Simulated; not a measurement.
**H₂O on several surfaces: where does it stick?**

Plane-wave DFT, PBE+D3(BJ), scalar-relativistic PAW potentials, cutoff 420 eV, no spin-orbit coupling; no spin polarisation. One H₂O on the relaxed slab of each surface, relaxed from 2 to 3 starts; the lowest end is kept. E_ads counts from the clean slab and the free molecule, negative is bound, no zero-point or thermal terms.

| surface | area per molecule (Å²) | slab thickness (Å) |
| --- | --- | --- |
| W (Im-3m)(110), top plane W | 28 | 4.5 |
| TiO₂ (I4_1/amd)(101), top plane O | 39 | 5.9 |
| HfO₂ (P2_1/c)(001), top plane O | 27 | 9.7 |
| C (Fd-3m)(110), top plane C | 36 | 6.3 |

Question: Order the surfaces by binding, and say what becomes of the molecule.

Answer:
| surface | E_ads (eV) | ends as | lowest atom over the slab (Å) |
| --- | --- | --- | --- |
| HfO₂ (P2_1/c)(001), top plane O | -3.55 | H + HO | 0.52 |
| TiO₂ (I4_1/amd)(101), top plane O | -0.97 | one piece | 1.10 |
| W (Im-3m)(110), top plane W | -0.75 | one piece | 2.32 |
| C (Fd-3m)(110), top plane C | -0.21 | one piece | 2.06 |

Question: What does that mean for selective growth or etching at 600 K?

Answer: Where it stays in one piece the residence time is τ = 10⁻¹³ s × exp(−E_ads/k_BT): TiO₂ (I4_1/amd)(101), top plane O 10^-5 s, W (Im-3m)(110), top plane W 10^-7 s, C (Fd-3m)(110), top plane C 10^-11 s. Where it came apart without a barrier in the relaxation, the energy is that of a reaction, and the way back is recombination. The spread of 3.34 eV between the strongest and the weakest surface is 65 k_BT, which favours HfO₂ (P2_1/c)(001), top plane O. Selectivity in a process also hangs on barriers, coverage, defects and the groups that really cover the surface; few starts were tried, so lower ends can exist.

Spin-orbit coupling, left out, matters for the members with heavy elements. The ideal cut has dangling bonds and almost no gap in HfO₂ (P2_1/c)(001), top plane O, C (Fd-3m)(110), top plane C; real faces reconstruct or are closed and bind more weakly. Slabs are thin, meshes coarse (errors of a tenth or two of an eV), and their faces ideal or simply closed, not reconstructed as in a reactor.

Cost: about 560 core-minutes for the runs cited, on Intel Xeon Platinum 8259CL (Skylake/Cascade Lake), Intel Xeon Platinum 8375C (Ice Lake), Arm Neoverse V2 (shared hosts).